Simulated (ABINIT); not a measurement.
YN in ABINIT: convergence with cutoff

Input of the first run (cutoff 10.5 Ha); the others differ in this setting and in those tied to it:

Contents of run.abi:

```
# Pseudopotentials
pp_dirpath "./"
pseudos "Y.LDA_PW-JTH.xml, N.LDA_PW-JTH.xml"

# Structure
acell 3*1.0 Angstrom
rprim
     0.0000000000     2.4385000000     2.4385000000
     2.4385000000     0.0000000000     2.4385000000
     2.4385000000     2.4385000000     0.0000000000
ntypat 2
znucl 39 7
natom 2
typat 1 2
xred
     0.0000000000     0.0000000000     0.0000000000
     0.5000000000     0.5000000000     0.5000000000

# Plane-wave basis
ecut 285.719556 eV
pawecutdg 63.6

# k points
kptopt 1
ngkpt 9 9 9
nshiftk 1
shiftk 0.0 0.0 0.0

# Exchange and correlation
ixc 7

# Bands and occupations
nband 12
occopt 4
tsmear 0.05 eV

# SCF cycle
nstep 100
tolvrs 1.0e-9

# Output
iomode 3
prtwf 0
prtden 0
prteig 0
prtebands 0
enunit 2
```

Potentials or basis: JTH PAW LDA v2.0.

The run is started by

```console
$ abinit run.abi > log 2>&1
```

Hardware: 1 thread of Arm Neoverse V2, on a shared host.

```tsv
cutoff	energy less the tightest run (meV/atom)	gap on the mesh (eV)	SCF cycles	CPU time (s)	peak memory (GiB)
10.5 Ha	1725.16	0.193	14	5.4	0.09
13 Ha	744.35	0.051	11	6.9	0.09
15.5 Ha	302.36	0.115	11	7.6	0.09
18 Ha	114.24	0.152	11	9.8	0.1
22 Ha	21.12	0.145	11	13	0.1
26 Ha	6.86	0.144	12	16	0.1
30 Ha	6.24	0.144	12	23	0.11
35 Ha	3.77	0.144	11	24	0.12
41.5 Ha	0.00	0.145	12	35	0.13
```

Against the tightest run, the gap on the mesh stays within 0.01 eV from 18 Ha on. Not settled before the last step: the energy (to 1 meV/atom). The tightest run that finished is the yardstick and may itself not be fully converged.

Caveat, for the tightest run too: an odd mesh through Γ misses points on the zone boundary, where band edges often lie.
